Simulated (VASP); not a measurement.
# H3ClO (R3m) in VASP: further runs

Runs on H3ClO. Level: PBE. Tasks: single point, relaxation of cell and atoms.

Everything below comes from runs of VASP 6.6.1. Logs are shortened: lines on timing, memory, paths and dates and some standing lists are left out, and cuts for length are marked.

### 1 The crystal as given

Symmetry: R3m, No. 160, trigonal system. Conventional cell: a = 4.776 Å, b = 4.776 Å, c = 10.797 Å, α = 90.00°, β = 90.00°, γ = 120.00°. Around H (site symmetry m) lie 1 O at 1.03 Å. Cl (site symmetry 3m) is surrounded by 3 H at 1.92 Å. O (site symmetry 3m) is surrounded by 3 H at 1.03 Å.

The cell comes from a database or a generator and needn't be the stable form of this composition.

### 2 Single point, PBE

File INCAR:

```
PREC     = Accurate       # precision mode
ENCUT    = 520            # plane-wave cutoff, eV
EDIFF    = 1E-6           # SCF threshold, eV
ISMEAR   = 0              # smearing method
SIGMA    = 0.02           # smearing width, eV
LREAL    = F              # projectors in reciprocal space
LASPH    = T              # aspherical terms in the spheres
NELM     = 100            # most SCF steps
ALGO     = Fast           # electronic algorithm
ISIF     = 2              # what is computed and relaxed
LWAVE    = F              # write WAVECAR
LCHARG   = F              # write CHGCAR
GGA      = PE             # functional
NBANDS   = 16             # bands
```

File KPOINTS:

```
Automatic mesh
0
Gamma
  6 6 6
```

File POSCAR:

```
H3ClO
1.0
    2.3878462789      1.3786236919      3.5990416441
   -2.3878462789      1.3786236919      3.5990416441
    0.0000000000     -2.7572473838      3.5990416441
H Cl O
3 1 1
Direct
    0.6472942496      0.2969270598      0.2969270598
    0.2969270598      0.6472942496      0.2969270598
    0.2969270598      0.2969270598      0.6472942496
    0.0162940745      0.0162940745      0.0162940745
    0.4465575562      0.4465575562      0.4465575562
```

Potentials or basis: VASP PAW PBE potentials, release 64 (H, Cl, O).

Launch:

```bash
$ cat potpaw_PBE.64/H/POTCAR potpaw_PBE.64/Cl/POTCAR potpaw_PBE.64/O/POTCAR > POTCAR
$ mpirun -np 1 vasp_std > vasp.out
```

OUTCAR:

```text
PREC = Accurate
   ENCUT = 520
   EDIFF = 1E-6
   ISMEAR = 0
   LREAL = F
   LASPH = T
   NELM = 100
   ISIF = 2
   GGA = PE

 ion  position               nearest neighbor table
   1  0.647  0.297  0.297-   5 1.03
   2  0.297  0.647  0.297-   5 1.03
   3  0.297  0.297  0.647-   5 1.03
   4  0.016  0.016  0.016-
   5  0.447  0.447  0.447-   3 1.03   2 1.03   1 1.03

  LATTYP: Found a trigonal (rhomboedric) cell.
 ALAT       =     4.5338189081
 COS(alpha) =     0.4452281873

  Lattice vectors:

 A1 = (   2.3878462789,   1.3786236919,   3.5990416441)
 A2 = (  -2.3878462789,   1.3786236919,   3.5990416441)
 A3 = (   0.0000000000,  -2.7572473838,   3.5990416441)

Analysis of symmetry for initial positions (statically):
=====================================================================
 Subroutine PRICEL returns:
 Original cell was already a primitive cell.

 Routine SETGRP: Setting up the symmetry group for a
 trigonal (rhombohedral) supercell.

 Subroutine GETGRP returns: Found  6 space group operations
 (whereof  6 operations were pure point group operations)
 out of a pool of 12 trial point group operations.

The static configuration has the point symmetry C_3v.

Analysis of symmetry for dynamics (positions and initial velocities):
=====================================================================
 Subroutine PRICEL returns:
 Original cell was already a primitive cell.

 Routine SETGRP: Setting up the symmetry group for a
 trigonal (rhombohedral) supercell.

 Subroutine GETGRP returns: Found  6 space group operations
 (whereof  6 operations were pure point group operations)
 out of a pool of 12 trial point group operations.

The dynamic configuration has the point symmetry C_3v.

 Subroutine INISYM returns: Found  6 space group operations
 (whereof  6 operations are pure point group operations),
 and found     1 'primitive' translations

----------------------------------------------------------------------------------------

                                     Primitive cell

  volume of cell :      71.0870

  direct lattice vectors                    reciprocal lattice vectors
     2.387846279  1.378623692  3.599041644     0.209393714  0.120893517  0.092617248
    -2.387846279  1.378623692  3.599041644    -0.209393714  0.120893517  0.092617248
     0.000000000 -2.757247384  3.599041644     0.000000000 -0.241787034  0.092617248

  length of vectors
     4.533818908  4.533818908  4.533818908     0.258918760  0.258918760  0.258918760

  position of ions in fractional coordinates (direct lattice)
     0.647294250  0.296927060  0.296927060
     0.296927060  0.647294250  0.296927060
     0.296927060  0.296927060  0.647294250
     0.016294075  0.016294075  0.016294075
     0.446557556  0.446557556  0.446557556

  ion indices of the primitive-cell ions
   primitive index   ion index
                 1           1
                 2           2
                 3           3
                 4           4
                 5           5

----------------------------------------------------------------------------------------

 KPOINTS: Automatic mesh

Automatic generation of k-mesh.
 Grid dimensions read from file:
 generate k-points for:    6    6    6

 Generating k-lattice:

  Cartesian coordinates                     Fractional coordinates (reciprocal lattice)
     0.034898952  0.020148919  0.015436208     0.166666667  0.000000000  0.000000000
    -0.034898952  0.020148919  0.015436208     0.000000000  0.166666667  0.000000000
     0.000000000 -0.040297839  0.015436208     0.000000000  0.000000000  0.166666667

  Length of vectors
     0.043153127  0.043153127  0.043153127

  Shift w.r.t. Gamma in fractional coordinates (k-lattice)
     0.000000000  0.000000000  0.000000000

 Subroutine IBZKPT returns following result:
 ===========================================

 Found     32 irreducible k-points:

 Following reciprocal coordinates:
            Coordinates               Weight
  0.000000  0.000000  0.000000      1.000000
  0.166667  0.000000  0.000000      6.000000
  0.333333  0.000000 -0.000000      6.000000
  0.500000  0.000000  0.000000      3.000000
  0.166667  0.166667  0.000000      6.000000
  0.333333  0.166667  0.000000     12.000000
[... 16 lines left out ...]
  0.500000  0.500000  0.166667      6.000000
 -0.333333  0.500000  0.166667     12.000000
 [... further k-points ...]
   k-points           NKPTS =     32   k-points in BZ     NKDIM =     32   number of bands    NBANDS=     16
   number of dos      NEDOS =    301   number of ions     NIONS =      5
   total plane-waves  NPLWV =  46656
   dimension x,y,z NGX =    36 NGY =   36 NGZ =   36
   dimension x,y,z NGXF=    72 NGYF=   72 NGZF=   72
   ions per type =               3   1   1
   NGX,Y,Z   is equivalent  to a cutoff of  13.20, 13.20, 13.20 a.u.
   NGXF,Y,Z  is equivalent  to a cutoff of  26.40, 26.40, 26.40 a.u.
 SYSTEM =  unknown system
   PREC   = accura    normal or accurate (medium, high low for compatibility)
   ISTART =      0    job   : 0-new  1-cont  2-samecut
   ICHARG =      2    charge: 1-file 2-atom 10-const
   ISPIN  =      1    spin polarized calculation?
   LNONCOLLINEAR =      F non collinear calculations
   LSORBIT =      F    spin-orbit coupling
   LASPH  =      T    aspherical Exc in radial PAW
   ENCUT  =  520.0 eV  38.22 Ry    6.18 a.u.   8.43  8.43  8.43*2*pi/ulx,y,z
   NELM   =    100;   NELMIN=  2; NELMDL= -5     # of ELM steps
   EDIFF  = 0.1E-05   stopping-criterion for ELM
   LREAL  =      F    real-space projection
   EDIFFG = 0.1E-04   stopping-criterion for IOM
   NSW    =      0    number of steps for IOM
   IBRION =     -1    ionic relax: 0-MD 1-quasi-New 2-CG
   NFREE  =      0    steps in history (QN), initial steepest desc. (CG)
   ISIF   =      2    stress and relaxation
   ISYM   =      2    0-nonsym 1-usesym 2-fastsym
   POTIM  = 0.5000    time-step for ionic-motion
   TEBEG  =    0.0;   TEEND  =   0.0 temperature during run
   PSTRESS=    0.0 pullay stress
   NELECT =      16.0000    total number of electrons
   NUPDOWN=      -1.0000    fix difference up-down
   EMIN   =  10.00;   EMAX   =-10.00  energy-range for DOS
   EFERMI =   0.00;   METHOD = LEGACY
   ISMEAR =     0;   SIGMA  =   0.02  broadening in eV -4-tet -1-fermi 0-gaus
   EFERMI_NEDOS =   21; number of points for ismear=-14 and -15
   IALGO  =     68    algorithm
   IMIX   =      4    mixing-type and parameters
     AMIX     =   0.40;   BMIX     =  1.00
     AMIX_MAG =   1.60;   BMIX_MAG =  1.00
  volume/ion in A,a.u.               =      14.22        95.94
  Fermi-wavevector in a.u.,A,eV,Ry     =   0.995829  1.881844 13.492562  0.991675
  Thomas-Fermi vector in A             =   2.127876
   LORBIT       =      0    0 simple, 1 ext, 2 COOP (PROOUT), +10 PAW based schemes
   GGA     = PE    functional components
   LHFCALC =     F    Hartree Fock is set to
   AEXX    =    0.0000 exact exchange contribution
   IVDW    =     0    specifies the selected vdW correction
   LEPSILON=     F    determine dielectric tensor
   LRPA    =     F    only Hartree local field effects (RPA)
 non-spin polarized calculation
 RMM-DIIS sequential band-by-band and
 Gauss-broadening in eV      SIGMA  =   0.02
  energy-cutoff  :      520.00
  volume of cell :       71.09
 maximum number of plane-waves:      1935
 NGX is ok and might be reduce to    36
   NGX = 17   NGY = 17   NGZ = 17

 number of electron      16.0000001 magnetization

 Free energy of the ion-electron system (eV)
  ---------------------------------------------------
  ext. energy  EPLUGINS =         0.00000000
  ---------------------------------------------------
  free energy    TOTEN  =       -21.40358998 eV

  energy without entropy =      -21.40358998  energy(sigma->0) =      -21.40358998

 E-fermi :  -2.7731     XC(G=0):  -6.8424

 val. band max:       -2.9665026223   @ k =   0.5000   0.0000   0.0000
 cond. band min:       2.5165538238   @ k =   0.0000   0.0000   0.0000
 fundamental gap:      5.4830564461
 Fermi energy:        -2.7730677785

 k-point     1 :       0.0000    0.0000    0.0000
  band No.  band energies     occupation
      1     -23.4225      2.00000
      2     -15.2047      2.00000
      3     -10.4763      2.00000
      4     -10.4763      2.00000
      5      -5.7876      2.00000
      6      -3.3255      2.00000
[... 8 lines left out ...]
     15      10.2606      0.00000
     16      11.2324      0.00000

 k-point     2 :       0.1667    0.0000    0.0000
  band No.  band energies     occupation
      1     -23.4151      2.00000
      2     -15.2574      2.00000
      3     -10.4831      2.00000
      4     -10.3743      2.00000
      5      -5.8308      2.00000
      6      -3.5186      2.00000
[... 8 lines left out ...]
     15      10.5332      0.00000
     16      11.5663      0.00000

 k-point     3 :       0.3333    0.0000   -0.0000
  band No.  band energies     occupation
      1     -23.3998      2.00000
      2     -15.3588      2.00000
      3     -10.4966      2.00000
      4     -10.1676      2.00000
      5      -5.9312      2.00000
      6      -3.8541      2.00000
[... 8 lines left out ...]
     15      10.6312      0.00000
     16      11.1216      0.00000

 k-point     4 :       0.5000    0.0000    0.0000
  band No.  band energies     occupation
      1     -23.3923      2.00000
      2     -15.4076      2.00000
      3     -10.5033      2.00000
      4     -10.0621      2.00000
      5      -5.9897      2.00000
      6      -3.9987      2.00000
[... 8 lines left out ...]
     15      11.0974      0.00000
     16      11.1040      0.00000

 k-point     5 :       0.1667    0.1667    0.0000
  band No.  band energies     occupation
      1     -23.4140      2.00000
      2     -15.2518      2.00000
      3     -10.4976      2.00000
      4     -10.3696      2.00000
      5      -5.8520      2.00000
      6      -3.5207      2.00000
[... 8 lines left out ...]
     15      10.3108      0.00000
     16      12.0412      0.00000

 k-point     6 :       0.3333    0.1667    0.0000
  band No.  band energies     occupation
      1     -23.4021      2.00000
      2     -15.3223      2.00000
      3     -10.5164      2.00000
      4     -10.2237      2.00000
      5      -5.9522      2.00000
      6      -3.7197      2.00000
[... 8 lines left out ...]
     15      10.0612      0.00000
     16      11.9957      0.00000
[... 267 lines left out ...]
 k-point    21 :      -0.3333    0.3333    0.1667
  band No.  band energies     occupation
      1     -23.3891      2.00000
      2     -15.3784      2.00000
      3     -10.5510      2.00000
      4     -10.0956      2.00000
      5      -6.1162      2.00000
      6      -3.7317      2.00000
[... 8 lines left out ...]
     15      10.4734      0.00000
     16      10.9075      0.00000

 k-point    22 :      -0.1667    0.3333    0.1667
  band No.  band energies     occupation
      1     -23.3916      2.00000
      2     -15.3888      2.00000
      3     -10.5520      2.00000
      4     -10.0750      2.00000
      5      -6.0758      2.00000
      6      -3.7232      2.00000
[... 8 lines left out ...]
     15       9.8796      0.00000
     16      12.0180      0.00000

 k-point    23 :       0.5000    0.5000    0.1667
  band No.  band energies     occupation
      1     -23.3932      2.00000
      2     -15.3127      2.00000
      3     -10.5420      2.00000
      4     -10.2333      2.00000
      5      -6.1178      2.00000
      6      -3.6189      2.00000
[... 8 lines left out ...]
     15      10.2184      0.00000
     16      11.7164      0.00000

 k-point    24 :      -0.3333    0.5000    0.1667
  band No.  band energies     occupation
      1     -23.3881      2.00000
      2     -15.3665      2.00000
      3     -10.5656      2.00000
      4     -10.1176      2.00000
      5      -6.1617      2.00000
      6      -3.6019      2.00000
[... 8 lines left out ...]
     15      10.3882      0.00000
     16      11.5177      0.00000

 [... further k-points ...]

------------------------ aborting loop because EDIFF is reached ----------------------------------------

  FORCE on cell =-STRESS in cart. coord.  units (eV):
  Direction    XX          YY          ZZ          XY          YZ          ZX
  --------------------------------------------------------------------------------------
  -------------------------------------------------------------------------------------
  Total       -0.0094325     -0.0094325     -0.0673239     -0.0000000      0.0000000      0.0000000
  in kB       -0.2125910     -0.2125910     -1.5173633     -0.0000000      0.0000000      0.0000000
  external PRESSURE =      -0.6475151 kB  Pullay stress =       0.0000000 kB

 VOLUME and BASIS-vectors are now :
 -----------------------------------------------------------------------------
  energy-cutoff  :      520.00
  volume of cell :       71.09
      direct lattice vectors                 reciprocal lattice vectors
     2.387846279  1.378623692  3.599041644     0.209393714  0.120893517  0.092617248
    -2.387846279  1.378623692  3.599041644    -0.209393714  0.120893517  0.092617248
     0.000000000 -2.757247384  3.599041644     0.000000000 -0.241787034  0.092617248

 POSITION                                       TOTAL-FORCE (eV/Angst)
 -----------------------------------------------------------------------------------
      0.83662      0.48302      4.46694         0.052306      0.030199      0.017423
     -0.83662      0.48302      4.46694        -0.052306      0.030199      0.017423
      0.00000     -0.96605      4.46694         0.000000     -0.060398      0.017423
      0.00000      0.00000      0.17593         0.000000      0.000000      0.003134
      0.00000      0.00000      4.82154         0.000000      0.000000     -0.055404
 -----------------------------------------------------------------------------------
    total drift:                               -0.000000     -0.000000      0.002841

  FREE ENERGIE OF THE ION-ELECTRON SYSTEM (eV)
  ---------------------------------------------------
  free  energy   TOTEN  =       -21.4035899763 eV

  energy  without entropy=      -21.4035899763  energy(sigma->0) =      -21.40358998
```

Wall time 16 s (1 thread of Intel Xeon Platinum 8559C (Emerald Rapids), shared host); peak memory 0.21 GiB.

What came out:

* Free energy: -21.4036 eV
* Pressure: -0.1 GPa
* Largest force: 0.063 eV/Å
* Band gap on the k mesh: 5.48 eV, indirect (least direct gap 5.50 eV)

Forces in eV/Å, atoms in the order of the input:
```
H    0.052  0.030  0.017
H   -0.052  0.030  0.017
H    0.000 -0.060  0.017
Cl   0.000  0.000  0.003
O    0.000  0.000 -0.055
```

A k mesh can miss the band edges. Expect the measured gap to be larger: semilocal functionals such as PBE lack the derivative discontinuity.

### 3 Relaxation of cell and atoms, PBE

This run uses another cell than the first one, of 13.80 Å³/atom, 0.970 times its volume.

File INCAR:

```
SYSTEM = H3ClO
ALGO = Normal ; EDIFF = 1E-7
EDIFFG = -0.02 ; ENCUT = 600
GGA = PE ; IBRION = 2
ISIF = 3 ; ISMEAR = 0
LASPH = .True. ; LCHARG = .False.
LREAL = .False. ; LWAVE = .False.
NELM = 100 ; NSW = 70
PREC = Accurate ; SIGMA = 0.02
```

File KPOINTS:

```
k-points
0
Gamma
  6 6 6
  0 0 0
```

File POSCAR:

```
H3ClO
1.0
    2.3909350000      1.3804070000      3.4831940000
   -2.3909350000      1.3804070000      3.4831940000
    0.0000000000     -2.7608140000      3.4831940000
H Cl O
3 1 1
Direct
    0.6483670000      0.2967660000      0.2967660000
    0.2967660000      0.6483670000      0.2967660000
    0.2967660000      0.2967660000      0.6483670000
    0.0153150000      0.0153150000      0.0153150000
    0.4467860000      0.4467860000      0.4467860000
```

Potentials or basis: VASP PAW PBE potentials, release 64 (H, Cl, O).

Launch:

```bash
$ cat potpaw_PBE.64/H/POTCAR potpaw_PBE.64/Cl/POTCAR potpaw_PBE.64/O/POTCAR > POTCAR
$ mpirun -np 1 vasp_std > vasp.out
```

It took 14 s on 1 thread of Intel Xeon Platinum 8559C (Emerald Rapids), shared host; peak memory 0.2 GiB.

Results (log left out):

- Free energy: -21.4102 eV
- Pressure after relaxing: 0.0 GPa
- Largest force after relaxing: 0.007 eV/Å
- Band gap on the k mesh: 5.50 eV, direct

Forces in eV/Å, atoms in the order of the input:
```
H    0.006  0.003 -0.002
H   -0.006  0.003 -0.002
H    0.000 -0.007 -0.002
Cl   0.000  0.000  0.004
O    0.000  0.000  0.002
```

Final structure:
```yaml
crystal:
  lattice:
    - [2.39093, 1.38041, 3.48319]
    - [-2.39093, 1.38041, 3.48319]
    - [0.00000, -2.76081, 3.48319]
  atoms:
    - { symbol: H, position: [0.64837, 0.29677, 0.29677] }
    - { symbol: H, position: [0.29677, 0.64837, 0.29677] }
    - { symbol: H, position: [0.29677, 0.29677, 0.64837] }
    - { symbol: Cl, position: [0.01532, 0.01532, 0.01532] }
    - { symbol: O, position: [0.44679, 0.44679, 0.44679] }
```

Levels at points of the mesh, in eV from the valence-band top:
```csv
k point,band 6,band 7,band 8,band 9,band 10,band 11
"(0.00, 0.00, 0.00)",-0.36,-0.36,0.00,5.50,10.21,10.21
"(0.50, 0.00, 0.00)",-1.09,-0.36,-0.01,8.02,9.29,9.96
"(0.50, 0.50, 0.00)",-0.53,-0.37,-0.22,7.67,8.78,10.01
"(0.50, 0.50, 0.50)",-0.74,-0.60,-0.60,7.66,10.11,10.43
```

Caveat: the relaxation stopped at its first step, so nothing moved. A hybrid or GW would open this gap; PBE tends to underestimate it.

### 4 Single point, PBE

This run uses another cell than the first one, of 13.80 Å³/atom, 0.970 times its volume.

File INCAR:

```
SYSTEM = H3ClO
PREC = Accurate
ENCUT = 520
EDIFF = 1E-7
ISMEAR = 0
SIGMA = 0.1
LREAL = .False.
LASPH = .True.
NELM = 100
ALGO = Normal
ISIF = 2
LWAVE = .False.
LCHARG = .True.
GGA = PE
LELF = .True.
LVHAR = .True.
NBANDS = 16
```

File KPOINTS:

```
Automatic mesh
0
Gamma
  6 6 6
  0 0 0
```

POSCAR is that of step 3.

Launch:

```bash
$ cat potpaw_PBE.64/H/POTCAR potpaw_PBE.64/Cl/POTCAR potpaw_PBE.64/O/POTCAR > POTCAR
$ mpirun -np 1 vasp_std > vasp.out
```

It took 18 s on 1 thread of Intel Xeon Platinum 8559C (Emerald Rapids), shared host; peak memory 0.21 GiB.

Results (log left out):

```yaml
Free_energy: -21.4026 eV
Pressure: 0.0 GPa
Largest_force: 0.012 eV/Å
Band_gap_on_the_k_mesh: 5.50 eV, direct
```

Forces in eV/Å, atoms in the order of the input:
```
H    0.010  0.006 -0.003
H   -0.010  0.006 -0.003
H    0.000 -0.011 -0.003
Cl   0.000  0.000  0.004
O    0.000  0.000  0.007
```

Levels at points of the mesh, in eV from the valence-band top:
```tsv
k point	band 4	band 5	band 6	band 7	band 8	band 9	band 10	band 11	band 12	band 13
(0.00, 0.00, 0.00)	-7.53	-2.75	-0.36	-0.36	0.00	5.50	10.21	10.21	10.60	10.60
(0.50, 0.00, 0.00)	-7.10	-2.96	-1.09	-0.36	-0.01	8.02	9.29	9.96	10.67	10.99
(0.50, 0.50, 0.00)	-7.20	-3.18	-0.53	-0.37	-0.22	7.67	8.77	10.01	10.52	10.80
(0.50, 0.50, 0.50)	-7.54	-2.94	-0.74	-0.60	-0.60	7.66	10.11	10.43	10.43	12.75
```

### 5 Overview

| task | cell | cutoff (eV) | smearing | gap on the mesh (eV) | pressure (GPa) | largest force (eV/Å) |
| --- | --- | --- | --- | --- | --- | --- |
| single point | R3m, 14.22 Å³/atom | 520 | gaussian 0.02 eV | 5.48 | -0.1 | 0.06 |
| relaxation of cell and atoms | relaxed | 600 | gaussian 0.02 eV | 5.50 | 0.0 | 0.01 |
| single point | R3m, 13.8 Å³/atom | 520 | gaussian 0.1 eV | 5.50 | 0.0 | 0.01 |

Alike in all rows: level PBE; potentials or basis VASP PAW PBE potentials, release 64 (H, Cl, O); no spin polarisation; k mesh 6 × 6 × 6.

Caveats: the relaxation stopped at its first step, so nothing moved (some runs).

Absolute energies hang on the potentials; compare differences alone.
